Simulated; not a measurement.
TiAu: the effect of functional

TiAu:

```xyz
4
Lattice="3.3223 0.0000 0.0000 0.0000 3.3223 0.0000 0.0000 0.0000 6.1029" Properties=species:S:1:pos:R:3 pbc="T T T"
Au    1.6611    0.0000    3.9038
Au    0.0000    1.6611    2.1992
Ti    1.6611    0.0000    0.8270
Ti    0.0000    1.6611    5.2760
```

Measurements of this composition are mostly on another form, of space group No. 51.

Alike in all runs:

* Program: an electronic-structure code
* Task: projected density of states
* Potentials or basis: built-in PAW
* k mesh: 5 × 5 × 3
* Occupations: fermi-dirac, width 0.05 eV
* Spin: no spin polarisation

```csv
functional,cutoff,pressure (GPa),largest force (eV/Å)
LDA,420 eV (not typed: the program's choice for these potentials),?,?
PBEsol,420 eV (not typed: the program's choice for these potentials),-3.7,0.09
r2SCAN,500 eV (not typed: the program's choice for these potentials),0.0,0.10
HSE06,420 eV (not typed: the program's choice for these potentials),-1.1,0.11
PBE0,420 eV (not typed: the program's choice for these potentials),-1.2,0.06
r2SCAN0,500 eV (not typed: the program's choice for these potentials),-2.8,0.09
```

Problem. What does the run with functional LDA give?

Solution. Pressure -8.1 GPa; largest force 0.14 eV/Å.

Caveats: all runs use coarse meshes; the PAW data sets come from PBE, with cores solved anew for the run's functional, which leaves a small shift of forces and pressure; the density of states is complete only up to the lowest level of the last band computed; the thresholds are loose for stress (some runs).

Time and hardware: 6 timed runs behind this (inputs of 4 atoms) took 2.3 to 40 s of wall time each (median 15 s), on 2 threads of Intel Xeon Platinum 8488C (Sapphire Rapids). Launch command: `dft run input.yaml --threads 2 --pin off --max-ram 5632MiB --backend cpu --events-out ev --progress --plain --runs-dir out`. The hosts were shared, so the times are rough. The program was a development build.
